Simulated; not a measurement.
# MoPt: the effect of functional

The system is MoPt.

```xyz
2
Lattice="2.7639 0.0000 0.0000 -1.3819 2.3936 0.0000 0.0000 0.0000 4.4347" Properties=species:S:1:pos:R:3 pbc="T T T"
Pt    0.0000    1.5957    2.2173
Mo    1.3819    0.7979    0.0000
```

The cell comes from a database or a generator and needn't be the stable form of this composition.

The cell isn't the ideal one: volume scaled by 0.94.

Alike in all runs:

```yaml
Program: an electronic-structure code
Task: single point
Potentials_or_basis: all-electron LAPW, scalar-relativistic
Cutoff: 272 eV (chosen from the basis error)
Basis_error_allowed: 0.001 eV/atom
k_mesh: 11 × 11 × 6
Occupations: fermi-dirac, width 0.05 eV
Spin: no spin polarisation
```

```csv
functional,pressure (GPa)
LDA,1.3
PBEsol,6.6
r2SCAN,?
```

Question: What does the run with functional r2SCAN give?

Answer: Pressure 11.8 GPa.

Cost: 3 timed runs behind this (inputs of 2 atoms) took 92 s to 1.9 min of wall time each, on one thread of Arm Neoverse N1. The hosts were shared, and the program was a development build.
